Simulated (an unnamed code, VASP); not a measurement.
One calculation of Cu3O2, two programs

```
Cu O
1.0
    -2.02298    2.02298    3.67362
     2.02298   -2.02298    3.67362
     2.02298    2.02298   -3.67362
Cu O
3 2
Direct
  0.00000 0.00000 0.00000
  0.75000 0.25000 0.50000
  0.25000 0.75000 0.50000
  0.50000 0.00000 0.50000
  0.00000 0.50000 0.50000
```

The cell comes from a database or a generator and needn't be the stable form of this composition.

Alike in both runs: task single point; functional PBE; k mesh 9 × 9 × 9; occupations fermi-dirac, width 0.05 eV; no spin polarisation.

|  | VASP | unnamed code |
| --- | --- | --- |
| version | VASP 6.6.1 | unnamed code |
| potentials or method | VASP PAW PBE potentials, release 64 (Cu, O) | unnamed-code PAW |
| plane-wave cutoff (eV) | 520 | 420 |
| valence electrons in the cell | 45 | 69 |

```tsv
	VASP	unnamed code	unnamed code less VASP
gap on the k mesh at the Fermi level (eV)	none	none	-
pressure (GPa)	1.5	0.7	-0.78
largest component of the traceless stress (GPa)	0.44	0.39	-0.048
```

A gap of «none» marks a metal or a gap that the smearing closes. The two sets of potentials don't hold the same shells in valence.

Caveats: an odd number of electrons without spin polarisation forces a metal; a magnetic or distorted state may lie lower; the run has no spin polarisation; semilocal functionals often make such compounds metallic where correlation or magnetic order opens a gap, which also shifts bond lengths; the pressure holds a Pulay correction of +0.5 GPa for the finite cutoff (unnamed code).

How long it took:

|  | VASP | unnamed code |
| --- | --- | --- |
| wall time | not given | 7.3 s |
| run on | 1 core | 2 threads |
| processor | AMD EPYC 7571 | Arm Neoverse V1 |
| launch command | `mpirun -np 1 vasp_std > vasp.out` | `dft run input.yaml --threads 2 --pin off --max-ram 5120MiB --backend cpu --events-out ev --progress --plain --runs-dir out` |

Each run was timed once on a shared host, so it is rough. A run may also have computed things that aren't shown. The unnamed code was a development build. These times show the scale of the cost.
